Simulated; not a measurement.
**KMnF3**

The computed numbers are results of r²SCAN, scalar-relativistic (collinear spin) in a plane-wave PAW code at 500 eV, 6×6×6 k-mesh, Gaussian smearing of 0.05 eV. The datasets are the program's generated set soft_2.

```
K Mn F
1.0
     4.18633    0.00000    0.00000
     0.00000    4.18633    0.00000
     0.00000    0.00000    4.18633
K Mn F
1 1 3
Direct
  0.50000 0.50000 0.50000
  0.00000 0.00000 0.00000
  0.50000 0.00000 0.00000
  0.00000 0.50000 0.00000
  0.00000 0.00000 0.50000
```

The chain of runs began from a measured cell (COD), expanded in volume.

Magnetic state: ferromagnetic, site spin moments Mn 4.23; F 0.07 μB.

Elastic constants come from the stress of slightly strained cells with relaxed atoms, in GPa, Voigt order xx, yy, zz, yz, xz, xy in the Cartesian frame of the vectors above.

```
130.7  43.1  43.1   0.0   0.0   0.0
 43.1 130.7  43.1   0.0   0.0   0.0
 43.1  43.1 130.7   0.0   0.0   0.0
  0.0   0.0   0.0  24.6   0.0   0.0
  0.0   0.0   0.0   0.0  24.6   0.0
  0.0   0.0   0.0   0.0   0.0  24.6
```

Q: Work out the Voigt, Reuss and Hill moduli.

A: Voigt: K = (C11 + C22 + C33 + 2(C12 + C13 + C23))/9 = 72 GPa, G = (C11 + C22 + C33 − C12 − C13 − C23 + 3(C44 + C55 + C66))/15 = 32 GPa. Reuss, from the compliances S = C⁻¹: K = 72 GPa, G = 30 GPa. Hill means: K = 72 GPa, G = 31 GPa.

Q: And Young's modulus, Poisson's ratio, Pugh's ratio and the anisotropy?

A: E = 9KG/(3K + G) = 81 GPa, ν = (3K − 2G)/(6K + 2G) = 0.31, K/G = 2.33 (over the 1.75 that Pugh's rule, made for metals, takes as the line between brittle and ductile), universal anisotropy index 5G_V/G_R + K_V/K_R − 6 = 0.41. The eigenvalues of C are 25, 25, 25, 88, 88, 217 GPa, all positive.

Q: What sound velocities and Debye temperature follow for a polycrystal?

A: With a density of 3.418 g/cm³ (mean mass 30.2 u, 14.67 Å³/atom), K = 72.3 and G = 31.1 GPa from the unrounded constants, v_l = √((K + 4G/3)/ρ) = 5770 m/s and v_t = √(G/ρ) = 3020 m/s. The mean [(1/v_l³ + 2/v_t³)/3]^(−1/3) is 3370 m/s, and θ_D = (ħ/k_B)(6π²/V)^(1/3) v_m ≈ 410 K, with V the volume an atom. This is the low-temperature, elastic estimate.

For a cubic crystal three numbers say it all: C11 = 130.7, C12 = 43.1, C44 = 24.6 GPa. K = (C11 + 2C12)/3 = 72.3 GPa. The two shear moduli are C44 and C′ = (C11 − C12)/2 = 43.8 GPa, so Zener's ratio C44/C′ is 0.56: the crystal is stiffest along ⟨100⟩ and softest along ⟨111⟩. The Cauchy pressure C12 − C44 is 18 GPa; pair forces would make it zero if every atom sat on a centre of inversion, as here.

The equation of state, an independent route, gives B0 = 72 GPa, against 72 GPa here.

Cost: 35 s on 4 threads of Arm Neoverse V2, with other jobs on the host, peak memory 0.76 GiB.

Site moments are of spin, integrated over atomic spheres. No antiparallel order was tried.

The elastic anisotropy follows from the corner-sharing MnF6 framework. Strain along ⟨100⟩ stretches or compresses the straight Mn–F–Mn links directly, hence the large C11, whereas the shear governed by C44 leaves these links straight and mainly changes the F–Mn–F angles between them, which costs much less. The positive Cauchy pressure shows that central pair forces alone don't describe the lattice; deformable ions and some Mn–F covalency probably contribute. It is no sign of metallic bonding, nor does the Pugh ratio establish ductility in an ionic crystal, where the available slip systems and fracture matter.

The Mn moment of 4.23 μB fits high-spin Mn²⁺, whose half-filled d shell gives no first-order Jahn–Teller drive to distort the octahedra. The small parallel moment on F suggests spin transfer through Mn–F covalency. The positive eigenvalues support stability against small homogeneous strains in the ferromagnetic state only; they don't test the zone-boundary octahedral rotations through which KMnF3 is known to leave the cubic phase on cooling.
